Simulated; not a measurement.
**Generalised stacking fault in GaN**

Theory: DFT r2SCAN, scalar-relativistic, plane waves, PAW. Settings: plane waves to 500 eV, k-mesh 10×10×3 (Γ-centred), Gaussian smearing 0.05 eV. No spin polarisation. Energies are free energies at this smearing, counted from the undisturbed cell; pressure is positive in compression.

Zero of the scan (as given, not relaxed at this level; it stands at 1.1 GPa):

```
Ga N
1.0
    -3.18000    0.00000    0.00000
    -1.59000   -2.75396    0.00000
     0.00000    0.00000   10.33200
Ga N
4 4
Direct
  0.33333 0.33333 0.90625
  0.33333 0.33333 0.40625
  0.66667 0.66667 0.15625
  0.66667 0.66667 0.65625
  0.33333 0.33333 0.09375
  0.33333 0.33333 0.59375
  0.66667 0.66667 0.34375
  0.66667 0.66667 0.84375
```

The cut lies on the cell's a–b face, a (0 0 1) plane (indices in the standard cell, whose axes needn't be the Cartesian ones shown) of area 8.76 Å², between layers 1.94 Å apart. Vector c is tilted by f times 1·a + 0·b (length 3.180 Å) with the atoms' Cartesian places fixed: one unrelaxed fault a cell.

| f | γ (mJ/m²) | shear traction, the slope of γ along the slip (GPa) | gap on the mesh (eV) |
| --- | --- | --- | --- |
| 0.0000 | 0 | 0.0 | 2.38 |
| 0.1000 | 176 | 11.1 | 2.27 |
| 0.2000 | 706 | 21.9 | 2.07 |
| 0.3000 | 1507 | 26.9 | 1.82 |
| 0.4000 | ? | ? | 1.61 |
| 0.5000 | 2617 | 0.0 | 1.53 |

By symmetry 0.6000 repeats 0.4000, 0.8000 repeats 0.2000, 0.7000 repeats 0.3000, 0.9000 repeats 0.1000 in energy; the slope of the energy along the path changes sign there.

Give the withheld values.

γ (mJ/m²) at f = 0.4000: 2284; shear traction, the slope of γ along the slip (GPa) at f = 0.4000: 19.6.

Cost: 6 of the runs behind this (r2SCAN single point; inputs of 8 atoms) took 15 to 77 s of wall time each (median 72 s), on 2 threads of virtual AMD Turin (Zen 5). Launch command: `dft run input.yaml --threads 2 --pin off --max-ram 5120MiB --backend cpu --events-out ev --progress --plain --runs-dir out`. The hosts were shared, and the program was a development build.
